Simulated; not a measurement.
**BAs: from Born charge to LO–TO splitting and polaron coupling**

All numbers below come from DFT PBEsol, scalar-relativistic, plane waves, PAW. Plane waves to 420 eV; Γ-centred k mesh 10×10×10; fixed occupations. No spin polarisation. Phonons by linear response, acoustic sum rule imposed.

Relaxed structure:
```
B As
1.0
     0.00000    2.38394    2.38394
     2.38394    0.00000    2.38394
     2.38394    2.38394    0.00000
B As
1 1
Cartesian
  0.0000 0.0000 0.0000
  1.1920 1.1920 1.1920
```

The run warned that the force constants aren't converged on this k mesh, so the frequencies and all that is formed from them are rough.

Linear response gives ν_TO = 690.5 cm⁻¹, Born charges ±0.490 e (positive on As) and ε∞ = 9.869. The primitive cell holds 27.097 Å³, and the masses are 10.810 and 74.922 amu.

Q: Find ν_LO and the static dielectric constant.

A: The long-wave field adds a restoring force: ω_LO² − ω_TO² = Z*²e²/(ε_vac ε∞ μV). In these units ν_LO² − ν_TO² = 4.92064×10⁷ Z*²/(μ V ε∞) cm⁻², with μ = m₁m₂/(m₁ + m₂) = 9.447 amu: 4671 cm⁻². So ν_LO = √(690.5² + 4671) = 693.9 cm⁻¹, and the run gives 693.9. Lyddane–Sachs–Teller then gives ε0 = ε∞ (ν_LO/ν_TO)² = 9.97, against 9.97 in the run (it forms both from the same three quantities, so the match checks the arithmetic only). Between ν_TO and ν_LO the dielectric function is negative and an undamped crystal reflects fully: a reststrahlen band from 14.4 to 14.5 μm.

Q: What do the Clausius–Mossotti polarisability and the Szigeti charge come to?

A: With the Lorentz local field, α = (3V/4π)(ε∞ − 1)/(ε∞ + 2) = 4.83 Å³ for the pair, and e_S = 3Z*/(ε∞ + 2) = 0.12 e. The Born charge includes the electrons' response to the dipole's own local field, and e_S takes that enhancement out. The Lorentz field assumes point-like polarisable ions, a poor picture once ε∞ is this large, since the electron clouds then overlap or are shared, so both numbers are formal here.

Q: How strongly does a slow electron couple to the LO mode?

A: For one isotropic parabolic band, Fröhlich's constant is α_F = (1/ε∞ − 1/ε0) √(m* Ry/ħω_LO), with Ry = 13.606 eV, ħω_LO = 86.0 meV and m* in free-electron masses: α_F = 0.0010 × 12.58 × √m* = 0.01 √m*. The band mass isn't part of this run; for m* = 0.1, 0.3 and 1 it gives 0.00, 0.01, 0.01. In weak coupling the polaron lies α_F ħω_LO below the band edge (1 meV at m* = 0.3) with a mass m*(1 + α_F/6); past α_F of about 5 or 6 that expansion fails. A semilocal functional's ε∞ tends to be too large, which taken alone lowers α_F.

BAs is only weakly polar in its lattice response: the LO–TO splitting is small and the lattice adds almost nothing to ε∞. Boron and arsenic have similar electronegativities and share electrons in strongly covalent bonds, so the Born charge is modest, and the large electronic screening weakens its long-range field further. Light boron and stiff bonds put the optical modes at high frequency; the stiffness, but not the light mass, also limits the ionic contribution to ε0.

The positive charge on As reverses the usual III–V pattern. It probably reflects boron's compact 2p shell, which has no p core beneath it and draws bonding charge towards boron. Still, a Born charge measures how polarisation changes as atoms move, not a static ionic charge. Its sign can't be read from the splitting or the Fröhlich constant, since both depend on its square.

The small α_F supports weak long-range polar coupling and argues against a large polaron with appreciable mass enhancement. It doesn't establish weak electron–phonon scattering overall, because deformation-potential coupling to acoustic and optical modes survives even without polarity.

Timing: a run of the PBEsol phonon calculation behind this took 3.7 min (wall time) on one thread of Arm Neoverse V1, with a peak memory of 0.82 GiB. Launch command: `dft run input.yaml --threads 1 --pin off --max-ram 4096MiB --backend cpu --events-out ev --progress --plain --runs-dir out`. The host was shared with other jobs. The program was a development build.
